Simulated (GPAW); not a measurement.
Wanted: an ASE script for a GPAW 26.7.0 run.

| Quantity | Value |
| --- | --- |
| Task | dielectric tensor |
| Functional | AM05 |
| Potentials or basis | PAW data sets generated in the run's folder for this functional |
| Cutoff | 650 eV |
| Basis | pw |
| k mesh | 7 × 7 × 7 |
| Occupations | fermi-dirac, width 0.001 eV |
| Spin | no spin polarisation |
| Response ecut | 80 eV |
| Maxiter | 150 |
| Response k mesh | 23 × 23 × 23 |
| Response bands | 24 |
| Kernels | ["RPA"] |
| Coarser k mesh | 23 × 23 × 23 |

The system is BeSe.

```xyz
2
Lattice="0.0000 2.5350 2.5350 2.5350 0.0000 2.5350 2.5350 2.5350 0.0000" Properties=species:S:1:pos:R:3 pbc="T T T"
Se    3.8025    3.8025    3.8025
Be    0.0000    0.0000    0.0000
```

The input as run:

run.py

```python
import numpy as np
from ase import Atoms
from ase.dft.bandgap import bandgap
from ase.io import write
from gpaw import GPAW, PW, setup_paths
from gpaw.response.df import DielectricFunction

setup_paths.insert(0, '.')

atoms = Atoms(['Se', 'Be'],
              cell=[[0.0, 2.535, 2.535],
                    [2.535, 0.0, 2.535],
                    [2.535, 2.535, 0.0]],
              scaled_positions=[[0.75, 0.75, 0.75],
                                [0.0, 0.0, 0.0]],
              pbc=True)

calc = GPAW(mode=PW(650),
            xc='AM05',
            kpts={'size': (7, 7, 7), 'gamma': True},
            occupations={'name': 'fermi-dirac', 'width': 0.001},
            nbands=11,
            convergence={'density': 1e-06},
            maxiter=150,
            txt='gpaw.txt')
atoms.calc = calc
energy = atoms.get_potential_energy()
calc.write('gs.gpw')
write('result.traj', atoms)
print(f'Energy: {energy:.6f} eV')
print('Fermi level:', round(calc.get_fermi_level(), 4), 'eV')
print(f'Gap: {bandgap(calc)[0]:.4f} eV, direct: {bandgap(calc, direct=True)[0]:.4f} eV')

for size in [(23, 23, 23)]:
    name = 'x'.join(str(n) for n in size)
    dense = calc.fixed_density(kpts={'size': size, 'gamma': True},
                               nbands=30, convergence={'bands': 24, 'eigenstates': 1e-7},
                               update_fermi_level=True, txt=f'dense-{name}.txt')
    dense.write(f'{name}.gpw', mode='all')
    df = DielectricFunction(f'{name}.gpw', frequencies=np.array([0.0]), hilbert=False, eta=0.001,
                            ecut=80, nbands=24, intraband=False, txt=f'df-{name}.txt')
    for xc in ['RPA']:
        for direction in ['x', 'y', 'z', [0, 1, 1], [1, 0, 1], [1, 1, 0]]:
            e0, e = df.get_macroscopic_dielectric_constant(xc=xc, direction=direction)
            print(f'{name} {xc} {direction}: {e0:.4f} without, {e:.4f} with local fields')
```

Potentials or basis: PAW data sets generated in the run's folder for this functional, pw.

Launch:

```sh
$ gpaw-setup -f AM05 Be Se
$ OMP_NUM_THREADS=1 python run.py
```

It gave:

```
Band gap on the k mesh                  : 2.59 eV, indirect (least direct gap 4.64 eV)
Electronic dielectric tensor (diagonal) : 5.66
```

Caveat: the long-wavelength limit can be off by a per cent or two; an odd mesh through Γ misses points on the zone boundary, where band edges often lie.

Wall time 100 s on 1 thread of AMD EPYC 9B45 (Zen 5), on a shared host, peak memory 0.6 GiB.
